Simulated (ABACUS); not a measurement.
Crystal: ScAg.

```xyz
2
Lattice="3.4120 0.0000 0.0000 0.0000 3.4120 0.0000 0.0000 0.0000 3.4120" Properties=species:S:1:pos:R:3 pbc="T T T"
Ag    0.0000    0.0000    0.0000
Sc    1.7060    1.7060    1.7060
```

```yaml
Program: ABACUS 3.10.1
Task: single point
Functional: PBE
Potentials_or_basis: PseudoDojo NC SR 0.4.1 PBE standard
Cutoff: 1116 eV
Density_cutoff: 4463 eV
Basis: plane waves
k_mesh: 8 × 8 × 8
Occupations: fermi-dirac, width 0.05 eV
Spin: no spin polarisation
```

On this cell: pressure 1.7 GPa; largest force zero by symmetry; band gap on the k mesh none (metal or under the smearing width).

The same run follows on a disturbed copy (atoms moved at random, drawn with an rms of 0.05 Å):

```
Ag Sc
1.0
     3.41200    0.00000    0.00000
     0.00000    3.41200    0.00000
     0.00000    0.00000    3.41200
Ag Sc
1 1
Direct
  0.98275 0.01088 0.99545
  0.51690 0.50981 0.50554
```

What does the disturbed cell give?

The energy (extrapolated to zero smearing) moves by +12.3 meV/atom; pressure 2.1 GPa; largest force 0.402 eV/Å; band gap on the k mesh none (metal or under the smearing width).

Forces on the atoms (eV/Å):
```
Ag   0.384 -0.012  0.117
Sc  -0.384  0.012 -0.117
```

Stress tensor (GPa, compression positive):
```
 1.94 -0.02  0.16
-0.02  2.15 -0.01
 0.16 -0.01  2.14
```

Time and hardware: of two timed runs behind this (PBE single point; inputs of 2 atoms), the shorter took 19 s of wall time and the longer 1.9 min, on 4 MPI ranks of Intel Xeon Platinum 8259CL (Skylake/Cascade Lake). Launch command: `OMP_NUM_THREADS=1 mpirun -np 4 abacus > log`. The hosts were shared, so the times are rough.
